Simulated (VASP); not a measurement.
# SiS2 (I-42d) in VASP: a series of runs

The runs below take SiS2 through single point, with r2SCAN.

All numbers are computed with VASP 6.6.1; they aren't measurements. Logs are shortened: lines on timing, memory, paths and dates and some standing lists are left out, and cuts for length are marked.

### Step 1. The structure

It takes space group I-42d (No. 122, tetragonal). The conventional cell has a = 5.559 Å, b = 5.559 Å, c = 8.674 Å, α = 90.00°, β = 90.00°, γ = 90.00°. Around S (site symmetry 2) lie 2 Si at 2.14 Å. Si (site symmetry -4) has 4 S at 2.14 Å as nearest neighbours.

The cell comes from a database or a generator and needn't be the stable form of this composition.

### Step 2. Single point, r2SCAN

Contents of INCAR:

```
SYSTEM = SiS2
PREC = Accurate ; ENCUT = 460
EDIFF = 1E-6 ; ISMEAR = 0
SIGMA = 0.05 ; LREAL = .FALSE.
LASPH = .TRUE. ; NELM = 100
ALGO = Normal ; ISIF = 2
LWAVE = .FALSE. ; LCHARG = .FALSE.
METAGGA = R2SCAN ; LMIXTAU = .TRUE.
ADDGRID = .FALSE.
```

Contents of KPOINTS:

```
Automatic mesh
0
G
  3 3 3
  0 0 0
```

Contents of POSCAR:

```
SiS2
1.0
   -2.7796146958      2.7796146958      4.3369798791
    2.7796146958     -2.7796146958      4.3369798791
    2.7796146958      2.7796146958     -4.3369798791
S Si
4 2
Direct
    0.6579888700      0.6250000000      0.5329888700
    0.3750000000      0.9079888700      0.0329888700
    0.8750000000      0.3420111300      0.9670111300
    0.0920111300      0.1250000000      0.4670111300
    0.0000000000      0.0000000000      0.0000000000
    0.7500000000      0.2500000000      0.5000000000
```

Potentials or basis: VASP PAW PBE potentials, release 64 (S, Si).

Run with:

```sh
> cat potpaw_PBE.64/S/POTCAR potpaw_PBE.64/Si/POTCAR > POTCAR
> mpirun -np 1 vasp_std > vasp.out
```

OUTCAR:

```text
SYSTEM = SiS2
   PREC = Accurate
   ENCUT = 460
   EDIFF = 1E-6
   ISMEAR = 0
   LREAL = .FALSE.
   LASPH = .TRUE.
   NELM = 100
   ISIF = 2
   METAGGA = R2SCAN

 Found      6 irreducible k-points:

 Following reciprocal coordinates:
            Coordinates               Weight
  0.000000  0.000000  0.000000      1.000000
  0.333333 -0.000000  0.000000      8.000000
  0.333333  0.333333  0.000000      8.000000
 -0.333333  0.333333  0.000000      4.000000
 -0.333333  0.333333  0.333333      4.000000
 -0.333333 -0.333333  0.333333      2.000000
   k-points           NKPTS =      6   k-points in BZ     NKDIM =      6   number of bands    NBANDS=     20
   number of dos      NEDOS =    301   number of ions     NIONS =      6
   total plane-waves  NPLWV =  74088
   dimension x,y,z NGX =    42 NGY =   42 NGZ =   42
   dimension x,y,z NGXF=    84 NGYF=   84 NGZF=   84
   ions per type =               4   2
   NGX,Y,Z   is equivalent  to a cutoff of  11.93, 11.93, 11.93 a.u.
   NGXF,Y,Z  is equivalent  to a cutoff of  23.86, 23.86, 23.86 a.u.
 SYSTEM =  SiS2
   PREC   = accura    normal or accurate (medium, high low for compatibility)
   ISTART =      0    job   : 0-new  1-cont  2-samecut
   ICHARG =      2    charge: 1-file 2-atom 10-const
   ISPIN  =      1    spin polarized calculation?
   LNONCOLLINEAR =      F non collinear calculations
   LSORBIT =      F    spin-orbit coupling
   LASPH  =      T    aspherical Exc in radial PAW
   ENCUT  =  460.0 eV  33.81 Ry    5.81 a.u.  10.24 10.24 10.24*2*pi/ulx,y,z
   NELM   =    100;   NELMIN=  2; NELMDL= -5     # of ELM steps
   EDIFF  = 0.1E-05   stopping-criterion for ELM
   LREAL  =      F    real-space projection
   EDIFFG = 0.1E-04   stopping-criterion for IOM
   NSW    =      0    number of steps for IOM
   IBRION =     -1    ionic relax: 0-MD 1-quasi-New 2-CG
   NFREE  =      0    steps in history (QN), initial steepest desc. (CG)
   ISIF   =      2    stress and relaxation
   ISYM   =      2    0-nonsym 1-usesym 2-fastsym
   POTIM  = 0.5000    time-step for ionic-motion
   TEBEG  =    0.0;   TEEND  =   0.0 temperature during run
   PSTRESS=    0.0 pullay stress
   NELECT =      32.0000    total number of electrons
   NUPDOWN=      -1.0000    fix difference up-down
   EMIN   =  10.00;   EMAX   =-10.00  energy-range for DOS
   EFERMI =   0.00;   METHOD = LEGACY
   ISMEAR =     0;   SIGMA  =   0.05  broadening in eV -4-tet -1-fermi 0-gaus
   EFERMI_NEDOS =   21; number of points for ismear=-14 and -15
   IALGO  =     38    algorithm
   IMIX   =      4    mixing-type and parameters
     AMIX     =   0.40;   BMIX     =  1.00
     AMIX_MAG =   1.60;   BMIX_MAG =  1.00
  volume/ion in A,a.u.               =      22.34       150.75
  Fermi-wavevector in a.u.,A,eV,Ry     =   1.015592  1.919191 14.033419  1.031427
  Thomas-Fermi vector in A             =   2.148887
   LORBIT       =      0    0 simple, 1 ext, 2 COOP (PROOUT), +10 PAW based schemes
   METAGGA = R2SCAN    functional components
   LHFCALC =     F    Hartree Fock is set to
   AEXX    =    0.0000 exact exchange contribution
   IVDW    =     0    specifies the selected vdW correction
   LEPSILON=     F    determine dielectric tensor
   LRPA    =     F    only Hartree local field effects (RPA)
 non-spin polarized calculation
 Gauss-broadening in eV      SIGMA  =   0.05
  energy-cutoff  :      460.00
  volume of cell :      134.03
 maximum number of plane-waves:      3023
 NGX is ok and might be reduce to    42
   NGX = 21   NGY = 21   NGZ = 21

 number of electron      32.0000003 magnetization

 Free energy of the ion-electron system (eV)
  ---------------------------------------------------
  ext. energy  EPLUGINS =         0.00000000
  ---------------------------------------------------
  free energy    TOTEN  =       -54.06121838 eV

  energy without entropy =      -54.06121838  energy(sigma->0) =      -54.06121838

 E-fermi :   2.6188     XC(G=0):  -9.2569

 val. band max:        2.3982564463   @ k =  -0.3333   0.3333   0.3333
 cond. band min:       5.9648675290   @ k =   0.0000   0.0000   0.0000
 fundamental gap:      3.5666110827
 Fermi energy:         2.6187541719

 k-point     1 :       0.0000    0.0000    0.0000
  band No.  band energies     occupation
      1     -12.3933      2.00000
      2      -9.9518      2.00000
      3      -9.9518      2.00000
      4      -9.4377      2.00000
      5      -6.2440      2.00000
      6      -2.6191      2.00000
[... 12 lines left out ...]
     19       7.2611      0.00000
     20       8.5501      0.00000

 k-point     2 :       0.3333   -0.0000    0.0000
  band No.  band energies     occupation
      1     -12.0231      2.00000
      2     -10.4998      2.00000
      3     -10.0096      2.00000
      4      -9.6899      2.00000
      5      -5.6139      2.00000
      6      -3.1785      2.00000
[... 12 lines left out ...]
     19       7.5065      0.00000
     20       7.8880      0.00000

 k-point     3 :       0.3333    0.3333    0.0000
  band No.  band energies     occupation
      1     -11.5631      2.00000
      2     -10.9942      2.00000
      3     -10.0588      2.00000
      4      -9.8901      2.00000
      5      -4.9590      2.00000
      6      -4.0178      2.00000
[... 12 lines left out ...]
     19       7.4651      0.00000
     20       7.6051      0.00000

 k-point     4 :      -0.3333    0.3333    0.0000
  band No.  band energies     occupation
      1     -11.8569      2.00000
      2     -10.6859      2.00000
      3     -10.0281      2.00000
      4      -9.7561      2.00000
      5      -5.3923      2.00000
      6      -3.9096      2.00000
[... 12 lines left out ...]
     19       7.6648      0.00000
     20       8.0534      0.00000

 k-point     5 :      -0.3333    0.3333    0.3333
  band No.  band energies     occupation
      1     -11.5394      2.00000
      2     -10.9973      2.00000
      3     -10.1269      2.00000
      4      -9.9057      2.00000
      5      -4.8335      2.00000
      6      -3.7768      2.00000
[... 12 lines left out ...]
     19       6.9827      0.00000
     20       7.8654      0.00000

 k-point     6 :      -0.3333   -0.3333    0.3333
  band No.  band energies     occupation
      1     -11.8736      2.00000
      2     -10.5211      2.00000
      3     -10.0308      2.00000
      4     -10.0308      2.00000
      5      -5.1331      2.00000
      6      -3.5157      2.00000
[... 12 lines left out ...]
     19       7.0616      0.00000
     20       7.0616      0.00000

------------------------ aborting loop because EDIFF is reached ----------------------------------------

  FORCE on cell =-STRESS in cart. coord.  units (eV):
  Direction    XX          YY          ZZ          XY          YZ          ZX
  --------------------------------------------------------------------------------------
  -------------------------------------------------------------------------------------
  Total       -0.0595319     -0.0595319     -0.0284672      0.0000000      0.0000000      0.0000000
  in kB       -0.7116123     -0.7116123     -0.3402818      0.0000000      0.0000000      0.0000000
  external PRESSURE =      -0.5878355 kB  Pullay stress =       0.0000000 kB

 VOLUME and BASIS-vectors are now :
 -----------------------------------------------------------------------------
  energy-cutoff  :      460.00
  volume of cell :      134.03
      direct lattice vectors                 reciprocal lattice vectors
    -2.779614696  2.779614696  4.336979879     0.000000000  0.179881046  0.115287600
     2.779614696 -2.779614696  4.336979879     0.179881046  0.000000000  0.115287600
     2.779614696  2.779614696 -4.336979879     0.179881046  0.179881046  0.000000000

 POSITION                                       TOTAL-FORCE (eV/Angst)
 -----------------------------------------------------------------------------------
      1.38981      1.57320      3.25273        -0.000000     -0.001325      0.000000
      1.57320     -1.38981      5.42122        -0.001325      0.000000      0.000000
      1.20641      4.16942      1.08424         0.001325      0.000000     -0.000000
      1.38981      1.20641     -1.08424        -0.000000      0.001325     -0.000000
      0.00000      0.00000      0.00000        -0.000000      0.000000      0.000000
     -0.00000      2.77961      2.16849        -0.000000      0.000000      0.000000
 -----------------------------------------------------------------------------------
    total drift:                               -0.000011     -0.000011     -0.000003

  FREE ENERGIE OF THE ION-ELECTRON SYSTEM (eV)
  ---------------------------------------------------
  free  energy   TOTEN  =       -54.0612183762 eV

  energy  without entropy=      -54.0612183762  energy(sigma->0) =      -54.06121838
```

Run time: 49 s. Hardware: 1 thread of Intel Xeon 6975P-C (Granite Rapids), shared host; peak memory 0.26 GiB.

These settings aren't checked as converged: the numbers below hold their error.

What came out:

* Free energy: -54.0612 eV
* Pressure: -0.1 GPa
* Band gap on the k mesh: 3.57 eV, indirect (least direct gap 3.72 eV)

Caveat: the k mesh is coarse (spacing up to 0.53 Å⁻¹), so the values aren't converged; the PAW data sets were made with another functional, which shifts forces and pressure a little; an odd mesh through Γ misses points on the zone boundary, where band edges often lie.

### Step 3. Single point, r2SCAN

INCAR is that of step 2.

KPOINTS is that of step 2.

Contents of POSCAR:

```
SiS2
1.0
   -2.7796146958      2.7796146958      4.3369798791
    2.7796146958     -2.7796146958      4.3369798791
    2.7796146958      2.7796146958     -4.3369798791
S Si
4 2
Direct
    0.6525810000      0.6317180000      0.5363740000
    0.3806210000      0.9097170000      0.0530570000
    0.8524550000      0.3049460000      0.9274980000
    0.0943080000      0.1160910000      0.4721760000
   -0.0045980000      0.0174430000      0.0215570000
    0.7224980000      0.2493950000      0.4768160000
```

Potentials or basis: VASP PAW PBE potentials, release 64 (S, Si).

Run with:

```sh
> cat potpaw_PBE.64/S/POTCAR potpaw_PBE.64/Si/POTCAR > POTCAR
> mpirun -np 1 vasp_std > vasp.out
```

Wall time 91 s (1 thread of Intel Xeon 6975P-C (Granite Rapids), shared host); peak memory 0.26 GiB.

These settings aren't checked as converged: the numbers below hold their error.

What came out:

- Free energy: -53.5572 eV
- Pressure: 2.4 GPa
- Largest force: 2.323 eV/Å
- Band gap on the k mesh: 3.50 eV, indirect (least direct gap 3.60 eV)

Caveat: the k mesh is coarse (spacing up to 0.53 Å⁻¹), so the values aren't converged; the PAW data sets were made with another functional, which shifts forces and pressure a little; an odd mesh through Γ misses points on the zone boundary, where band edges often lie.

### Step 4. For comparison

An earlier run on the cell as given: functional PBE; potentials or basis VASP PAW PBE potentials, release 64 (S, Si); cutoff 520 eV; k mesh 7 × 7 × 7; occupations fermi-dirac, width 0.05 eV; no spin polarisation.

- Pressure: 1.9 GPa
- Largest force: 0.214 eV/Å
- Band gap on the k mesh: 3.26 eV, indirect (least direct gap 3.36 eV)
